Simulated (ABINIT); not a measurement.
Here is an ABINIT 10.8.3 (patched build) calculation.

Contents of run.abi:

```
# Datasets: one volume each
ndtset 7
getwfk -1
scalecart1 3*0.9795861087
scalecart2 3*0.9864848297
scalecart3 3*0.9932883884
scalecart4 3*1.0000000000
scalecart5 3*1.0066227096
scalecart6 3*1.0131594038
scalecart7 3*1.0196128224

# Pseudopotentials
pp_dirpath "./"
pseudos "Ge.GGA_PBE-JTH.xml, Mg.GGA_PBE-JTH.xml"

# Structure
acell 8.5225269673 8.5225269673 8.5225269673
rprim
     0.0000000000     0.7071067812     0.7071067812
     0.7071067812     0.0000000000     0.7071067812
     0.7071067812     0.7071067812     0.0000000000
ntypat 2
znucl 32 12
natom 3
typat 1 2 2
xred
     0.0000000000     0.0000000000     0.0000000000
     0.7500000000     0.7500000000     0.7500000000
     0.2500000000     0.2500000000     0.2500000000

# Plane-wave basis
ecut 26.0
pawecutdg 48.0
pawxcdev 0

# k points
kptopt 1
ngkpt 7 7 7
nshiftk 1
shiftk 0.0 0.0 0.0

# Exchange and correlation
ixc 11

# Bands and occupations
nband 21
occopt 3
tsmear 0.00183747

# SCF cycle
nstep 100
tolvrs 1.0e-9

# Output
iomode 3
prtwf 1
prtden 0
prteig 0
prtebands 0
enunit 1
```

Potentials or basis: JTH PAW PBE v2.0.

Command:

```sh
$ abinit run.abi > log 2>&1
```

(1) Estimate the bulk modulus.

(2) What does it give for the pressure derivative of the bulk modulus?

Results:

(1) 50 GPa.

(2) 4.3.

Caveat: pressures at fixed basis lie under the slope of the energies.

The PBE equation of state behind this (3 atoms in its input) took 5 min on one thread of Arm Neoverse V1. The host was shared with other jobs, which can slow a run.
